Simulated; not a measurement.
# NaIn: from the listed structure to its properties

An exercise on one series of results from a longer session: the logs are not shown, and one member is left open.

Method: DFT PBE, scalar-relativistic, plane waves, PAW.

## The starting structure

Symmetry: Fd-3m, No. 227, cubic system. The conventional cell has a = 7.332 Å, b = 7.332 Å, c = 7.332 Å, α = 90.00°, β = 90.00°, γ = 90.00°. Around Na (site symmetry -43m) lie 4 In at 3.17 Å and 4 Na at 3.17 Å. Around In (site symmetry -43m) lie 4 Na at 3.17 Å and 4 In at 3.17 Å.

Coordinates:

```cif
data_structure
_symmetry_space_group_name_H-M 'P 1'
_symmetry_Int_Tables_number 1
_cell_length_a 5.1845
_cell_length_b 5.1845
_cell_length_c 5.1845
_cell_angle_alpha 60.000
_cell_angle_beta 60.000
_cell_angle_gamma 60.000
_cell_volume 98.54
loop_
_atom_site_label
_atom_site_type_symbol
_atom_site_fract_x
_atom_site_fract_y
_atom_site_fract_z
_atom_site_occupancy
Na1 Na 0.00000 0.00000 0.00000 1
Na2 Na 0.25000 0.25000 0.25000 1
In1 In 0.50000 0.50000 0.50000 1
In2 In 0.75000 0.75000 0.75000 1
```

The structure comes from the Crystallography Open Database.

Set-up of the first run:

(A quick probe on a coarse mesh, which set the mesh and smearing, is not shown.)

input.yaml

```yaml
crystal:
  lattice:
    - [0.0, 3.666, 3.666]
    - [3.666, 0.0, 3.666]
    - [3.666, 3.666, 0.0]
  atoms:
    - { symbol: Na, position: [0.0, 0.0, 0.0] }
    - { symbol: Na, position: [0.25, 0.25, 0.25] }
    - { symbol: In, position: [0.5, 0.5, 0.5] }
    - { symbol: In, position: [0.75, 0.75, 0.75] }
basis:
  ecutwfc: 420
kpoints:
  mp_grid: { grid: [10, 10, 10] }
hamiltonian:
  xc: pbe
scf:
  occupations: { method: gaussian, width: 0.1 }
output:
  forces: true
  stress: true
  eigenvalues: true
relax:
  adjacent_minimum: "off"
  f_tol: 0.005
  max_steps: 80
  cell: { stress_tol: 0.05 }
```

Among the steps run: Full relaxation; Electronic structure at the relaxed geometry; Level of theory: r2SCAN; Level of theory: PBE with spin-orbit coupling; Level of theory: LDA.

One of the session's tables, all rows but one given; the rest of the session is left out.

```
                       level  pressure (GPa)
                         PBE             0.0
                      r2SCAN            -1.4
PBE with spin-orbit coupling             0.0
                         LDA               ?
```

**Question.** Estimate the row for LDA.

**Answer.** pressure (GPa): -2.8. In the column «pressure (GPa)» it is the lowest.

All at the geometry relaxed with the first.

Wall times with 4 atoms in the input, where recorded: PBE single point (2 runs), 1.6 to 51 s each; PBE cell relaxation, 34 s; LDA single point, 42 s; r2SCAN single point, 73 s; PBE single point with spin-orbit coupling, 1.7 min. They ran on one thread of Arm Neoverse V1 (where recorded). This isn't a like-for-like benchmark. Some hosts were shared, and the program was a development build.
